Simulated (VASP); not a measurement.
# NbRu under changes of volume

One of the cells (15.211 Å³/atom); the others are scaled copies at fixed shape and fractional positions:

```
CELL_PARAMETERS angstrom
3.12177 0.00000 0.00000
0.00000 3.12177 0.00000
0.00000 0.00000 3.12177
ATOMIC_POSITIONS crystal
Ru 0.50000 0.50000 0.50000
Nb 0.00000 0.00000 0.00000
```

| Property | Result |
| --- | --- |
| Program | VASP 6.6.1 |
| Functional | LDA |
| Potentials or basis | VASP PAW LDA potentials, release 64 (Ru_pv, Nb_sv) |
| Cutoff | 520 eV |
| k mesh | 8 × 8 × 8 |
| Occupations | fermi-dirac, width 0.05 eV |
| Spin | no spin polarisation |

| volume (Å³/atom) | energy over the lowest point (meV/atom) | pressure (GPa) |
| --- | --- | --- |
| 14.603 | 21.08 | 11.6 |
| 14.907 | 4.94 | 5.4 |
| 15.211 | 0.00 | -0.2 |
| 15.516 | ? | ? |
| 15.820 | 19.38 | -9.7 |

Problem. What does the run at 15.516 Å³/atom give?

Solution. Energy over the lowest point 5.18 meV/atom; pressure -5.2 GPa.

Worked out: A Birch-Murnaghan fit of order 2 (a polynomial in V^(-2/3)) to the other rows has its minimum at 15.20 Å³/atom with B0 = V·E''(V) = 266 GPa. It gives 5.12 meV/atom at 15.516 Å³/atom, against the run's 5.18, and -dE/dV = -5.2 GPa, against -5.2.

Energies are extrapolated to zero smearing.

Time and hardware: 5 timed runs behind this (LDA equation of state; inputs of 2 atoms) took 9.4 to 11 s of wall time each (median 9.7 s), on one MPI rank of Intel Xeon Platinum 8375C (Ice Lake). Launch command: `mpirun -np 1 vasp_std > vasp.out`. The hosts were shared with other jobs, which can slow a run.
